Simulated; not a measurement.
# BiOBr (P4/nmm): the band gap by level of theory

All numbers come from an electronic-structure code. Non-magnetic throughout; all numbers are computed.

The cell is BiOBr (started from an entry of an open crystallographic database); cell and atoms were relaxed with r2SCAN+rVV10. Space group P4/nmm (No. 129), tetragonal; conventional cell a = 3.919 Å, c = 8.159 Å, 20.89 Å³ an atom. Bi is surrounded by 4 O at 2.32 Å and 4 Br at 3.18 Å; Br is surrounded by 4 Bi at 3.18 Å; O is surrounded by 4 Bi at 2.32 Å.

Relaxed lattice by functional, symmetry kept:
```
  functional  k mesh  a (Å)  c (Å)  volume (Å³/atom)
  PBE-D3(BJ)   6×6×4  3.935  8.135             20.99
r2SCAN+rVV10   6×6×4  3.919  8.159             20.89
      PBE-D4   6×6×4  3.933  8.136             20.98
```

On this one geometry the levels give:

| level | k mesh | gap (eV) | kind | edges | least direct gap (eV) |
| --- | --- | --- | --- | --- | --- |
| LDA | 6×6×4 | 2.04 | indirect | Z–R (0.80) → Z | 2.21 |
| PBE | 6×6×4 | 2.17 | indirect | Z–R (0.80) → Z | 2.37 |
| PBE+SOC | 6×6×4 | 1.85 | indirect | Z–R (0.80) → Z | 2.00 |
| r2SCAN | 6×6×4 | 2.55 | indirect | Z–R (0.80) → Z | 2.77 |
| HSE06 | 4×4×2 | 3.04 | indirect | Z–R (0.80) → Z | 3.30 |
| DDH-PBE0 | 4×4×2 | 3.09 | indirect | Z–R (0.80) → Z | 3.33 |
| PBE0 | 4×4×2 | 3.72 | indirect | Z–R (0.80) → Z | 3.98 |
| r2SCAN0 | 4×4×2 | 3.99 | indirect | Z–R (0.80) → Z | 4.25 |

PBE: smearing of 0.02 eV; the others have fixed occupations.
Wave cutoffs: 420 eV, 500 eV (r2SCAN, r2SCAN0).
Points off the special ones are mesh points or PBE's searched band edges, reused at the other levels.

The HSE06 gap is indirect, 3.04 eV (Z–R (0.80 of the way from Z) to Z), below the direct gap of 3.30 eV at Z. Spin-orbit coupling changes the PBE gap by -0.32 eV, to 1.85 eV.

r2SCAN covers 44 % of the step from PBE to HSE06. For gaps to 0.1 eV, spin-orbit coupling (up to 0.37 eV here) has to be included. All these functionals give a gap of the same kind, indirect.

r2SCAN (ground state on 6×6×4): ε∞: 6.63 along x and y, 4.87 along z. Born charges, averaged over directions: Bi +4.90, Br -1.81, O -3.09 e. PBE (ground state on 6×6×4): ε∞: 7.24 along x and y, 5.25 along z. Born charges, averaged over directions: Bi +4.86, Br -1.80, O -3.06 e.

Only the levels marked +SOC include spin-orbit coupling.

The meshes of the hybrids are coarse, so their gaps aren't converged to the digits shown.

Timing: 13 timed runs behind this (inputs of 6 atoms) took 3.1 s to 2 min of wall time each (median 26 s), on 2 threads of AMD EPYC 7R13 (Zen 3), plus one NVIDIA H100 GPU for 5 of the runs. Among them: LDA single point, 3.1 s on 2 threads; r2SCAN single point, 7.1 s on 2 threads; PBE-D4 relaxation, 11 s on 2 threads; PBE0 single point, 26 s on one NVIDIA H100 GPU, with 2 threads; HSE06 single point, 34 s on one NVIDIA H100 GPU, with 2 threads; r2SCAN+rVV10 relaxation, 74 s on 2 threads. Launch command of the longest: `dft run input.yaml --threads 2 --pin off --max-ram 29491MiB --backend cpu --events-out ev --progress --plain --runs-dir out`. Each time covers all that its run computed. The hosts were shared, and the program was a development build.
